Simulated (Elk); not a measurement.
Files that Elk wrote for DyMg$_{3}$, in atomic units. Computed with DFT, PBE, all-electron APW+lo, Dirac cores, scalar-relativistic bands (Elk 11.2.3 with local patches).

```
CELL_PARAMETERS angstrom
0.00000 3.63700 3.63700
3.63700 0.00000 3.63700
3.63700 3.63700 0.00000
ATOMIC_POSITIONS crystal
Dy 0.00000 0.00000 0.00000
Mg 0.75000 0.75000 0.75000
Mg 0.50000 0.50000 0.50000
Mg 0.25000 0.25000 0.25000
```

The cell is the one relaxed in the Materials Project (mp-1546), not relaxed further here; entries there can be hypothetical.

The runs use a Γ-centred 7×7×7 k mesh, Fermi–Dirac smearing of 0.0816 eV, R·Kmax = 8 on the mean sphere radius, lmax = 10, spin-polarised from start moments Dy1 up, ending with a cell moment of 4.59 μB; Elk's stock basis has no local orbital for empty d or f shells, so empty levels can lie too high; no run of a second program bears this one out, and levels, gaps and moments can depend on Elk's basis and start.

Where the f shell is localised, expect the real compound to differ from this run without U.

LSJ.OUT

```
Expectation values are computed only over the muffin-tin
Species : 1 (Dy)
 atom : 1
  L :   0.6771236161E-16  0.2670312886E-16 -0.1554337778E-14
  S :    0.000000000       0.000000000       2.293163361    
  J :   0.6771236161E-16  0.2670312886E-16   2.293163361    
Species : 2 (Mg)
 atom : 1
  L :   0.5665084279E-20  0.1002796580E-18 -0.2211494632E-15
  S :    0.000000000       0.000000000     -0.2432882896E-02
  J :   0.5665084279E-20  0.1002796580E-18 -0.2432882896E-02
 atom : 2
  L :  -0.1156236886E-19  0.4220090261E-19  0.4449040820E-15
  S :    0.000000000       0.000000000     -0.4517816452E-02
  J :  -0.1156236886E-19  0.4220090261E-19 -0.4517816452E-02
 atom : 3
  L :   0.5665084279E-20  0.1002796580E-18 -0.2211502308E-15
  S :    0.000000000       0.000000000     -0.2432882896E-02
  J :   0.5665084279E-20  0.1002796580E-18 -0.2432882896E-02
```

LINENGY.OUT

```
Species : 1 (Dy), atom : 1
 APW functions :
  l = 0, energy derivative = 0 :   0.1500000000    
  l = 1, energy derivative = 0 :   0.1500000000    
  l = 2, energy derivative = 0 :   0.1500000000    
  l = 3, energy derivative = 0 :   0.1500000000    
  l = 4, energy derivative = 0 :   0.1500000000    
  l = 5, energy derivative = 0 :   0.1500000000    
  l = 6, energy derivative = 0 :   0.1500000000    
  l = 7, energy derivative = 0 :   0.1500000000    
  l = 8, energy derivative = 0 :   0.1500000000    
  l = 9, energy derivative = 0 :   0.1500000000    
  l = 10, energy derivative = 0 :   0.1500000000    
 local-orbital functions :
  l.o. = 1, l = 0, energy derivative = 0 :   0.1500000000    
  l.o. = 1, l = 0, energy derivative = 1 :   0.1500000000    
  l.o. = 2, l = 1, energy derivative = 0 :   0.1500000000    
  l.o. = 2, l = 1, energy derivative = 1 :   0.1500000000    
  l.o. = 3, l = 2, energy derivative = 0 :   0.1500000000    
  l.o. = 3, l = 2, energy derivative = 1 :   0.1500000000    
  l.o. = 4, l = 3, energy derivative = 0 :   0.1500000000    
  l.o. = 4, l = 3, energy derivative = 1 :   0.1500000000    
  l.o. = 5, l = 3, energy derivative = 0 :   0.1500000000    
  l.o. = 5, l = 3, energy derivative = 0 :   0.1271308351    
  l.o. = 6, l = 0, energy derivative = 0 :   0.1500000000    
  l.o. = 6, l = 0, energy derivative = 0 :   -1.512702847    
  l.o. = 7, l = 1, energy derivative = 0 :   0.1500000000    
  l.o. = 7, l = 1, energy derivative = 0 :  -0.6273803521    
  l.o. = 8, l = 3, energy derivative = 0 :   0.1500000000    
  l.o. = 8, l = 3, energy derivative = 1 :   0.1500000000    
  l.o. = 8, l = 3, energy derivative = 2 :   0.1500000000    
Species : 2 (Mg), atom : 1
 APW functions :
  l = 0, energy derivative = 0 :   0.1500000000    
  l = 1, energy derivative = 0 :   0.1500000000    
  l = 2, energy derivative = 0 :   0.1500000000    
  l = 3, energy derivative = 0 :   0.1500000000    
  l = 4, energy derivative = 0 :   0.1500000000    
  l = 5, energy derivative = 0 :   0.1500000000    
  l = 6, energy derivative = 0 :   0.1500000000    
  l = 7, energy derivative = 0 :   0.1500000000    
  l = 8, energy derivative = 0 :   0.1500000000    
  l = 9, energy derivative = 0 :   0.1500000000    
  l = 10, energy derivative = 0 :   0.1500000000    
 local-orbital functions :
  l.o. = 1, l = 0, energy derivative = 0 :   0.1500000000    
  l.o. = 1, l = 0, energy derivative = 1 :   0.1500000000    
  l.o. = 2, l = 1, energy derivative = 0 :   0.1500000000    
  l.o. = 2, l = 1, energy derivative = 1 :   0.1500000000    
  l.o. = 3, l = 0, energy derivative = 0 :   0.1500000000    
  l.o. = 3, l = 0, energy derivative = 0 :   -2.603151087    
  l.o. = 4, l = 1, energy derivative = 0 :   0.1500000000    
  l.o. = 4, l = 1, energy derivative = 0 :   -1.381109929    
  l.o. = 5, l = 1, energy derivative = 0 :   0.1500000000    
  l.o. = 5, l = 1, energy derivative = 1 :   0.1500000000    
  l.o. = 5, l = 1, energy derivative = 2 :   0.1500000000    
Species : 2 (Mg), atom : 2
 APW functions :
  l = 0, energy derivative = 0 :   0.1500000000    
  l = 1, energy derivative = 0 :   0.1500000000    
  l = 2, energy derivative = 0 :   0.1500000000    
  l = 3, energy derivative = 0 :   0.1500000000    
  l = 4, energy derivative = 0 :   0.1500000000    
  l = 5, energy derivative = 0 :   0.1500000000    
  l = 6, energy derivative = 0 :   0.1500000000    
  l = 7, energy derivative = 0 :   0.1500000000    
  l = 8, energy derivative = 0 :   0.1500000000    
  l = 9, energy derivative = 0 :   0.1500000000    
  l = 10, energy derivative = 0 :   0.1500000000    
 local-orbital functions :
  l.o. = 1, l = 0, energy derivative = 0 :   0.1500000000    
  l.o. = 1, l = 0, energy derivative = 1 :   0.1500000000    
  l.o. = 2, l = 1, energy derivative = 0 :   0.1500000000    
  l.o. = 2, l = 1, energy derivative = 1 :   0.1500000000    
  l.o. = 3, l = 0, energy derivative = 0 :   0.1500000000    
  l.o. = 3, l = 0, energy derivative = 0 :   -2.602215688    
  l.o. = 4, l = 1, energy derivative = 0 :   0.1500000000    
  l.o. = 4, l = 1, energy derivative = 0 :   -1.380082388    
  l.o. = 5, l = 1, energy derivative = 0 :   0.1500000000    
  l.o. = 5, l = 1, energy derivative = 1 :   0.1500000000    
  l.o. = 5, l = 1, energy derivative = 2 :   0.1500000000    
Species : 2 (Mg), atom : 3
 APW functions :
  l = 0, energy derivative = 0 :   0.1500000000    
  l = 1, energy derivative = 0 :   0.1500000000    
  l = 2, energy derivative = 0 :   0.1500000000    
  l = 3, energy derivative = 0 :   0.1500000000    
  l = 4, energy derivative = 0 :   0.1500000000    
  l = 5, energy derivative = 0 :   0.1500000000    
  l = 6, energy derivative = 0 :   0.1500000000    
  l = 7, energy derivative = 0 :   0.1500000000    
  l = 8, energy derivative = 0 :   0.1500000000    
  l = 9, energy derivative = 0 :   0.1500000000    
  l = 10, energy derivative = 0 :   0.1500000000    
 local-orbital functions :
  l.o. = 1, l = 0, energy derivative = 0 :   0.1500000000    
  l.o. = 1, l = 0, energy derivative = 1 :   0.1500000000    
  l.o. = 2, l = 1, energy derivative = 0 :   0.1500000000    
  l.o. = 2, l = 1, energy derivative = 1 :   0.1500000000    
  l.o. = 3, l = 0, energy derivative = 0 :   0.1500000000    
  l.o. = 3, l = 0, energy derivative = 0 :   -2.603151087    
  l.o. = 4, l = 1, energy derivative = 0 :   0.1500000000    
  l.o. = 4, l = 1, energy derivative = 0 :   -1.381109929    
  l.o. = 5, l = 1, energy derivative = 0 :   0.1500000000    
  l.o. = 5, l = 1, energy derivative = 1 :   0.1500000000    
  l.o. = 5, l = 1, energy derivative = 2 :   0.1500000000
```

EVALCORE.OUT

```
Species :    1 (Dy), atom :    1
 n =  1, l =  0, k =  1 :   -1969.658215    
 n =  2, l =  0, k =  1 :   -327.6386429    
 n =  2, l =  1, k =  1 :   -311.5615532    
 n =  2, l =  1, k =  2 :   -282.1527442    
 n =  3, l =  0, k =  1 :   -72.77562417    
 n =  3, l =  1, k =  1 :   -65.76955065    
 n =  3, l =  1, k =  2 :   -59.66216111    
 n =  3, l =  2, k =  2 :   -47.63355669    
 n =  3, l =  2, k =  3 :   -46.30020277    
 n =  4, l =  0, k =  1 :   -14.22336074    
 n =  4, l =  1, k =  1 :   -11.45952607    
 n =  4, l =  1, k =  2 :   -10.09201349    
 n =  4, l =  2, k =  2 :   -5.543053217    
 n =  4, l =  2, k =  3 :   -5.294919808    
Species :    2 (Mg), atom :    1
 n =  1, l =  0, k =  1 :   -45.95273664    
Species :    2 (Mg), atom :    2
 n =  1, l =  0, k =  1 :   -45.95329122    
Species :    2 (Mg), atom :    3
 n =  1, l =  0, k =  1 :   -45.95273664
```

(1) The reference level, the Fermi level, lies at 0.17352 Ha. How far below it, in eV, is the 3p3/2 level of the first atom?

## Answers

(1) 1628.2 eV.

Time and hardware: the Elk run behind this (4 atoms in its input) took 11 min of wall time on one thread of Intel Xeon Platinum 8488C (Sapphire Rapids). The command was `OMP_NUM_THREADS=1 elk`. The host was shared, so the time is rough.
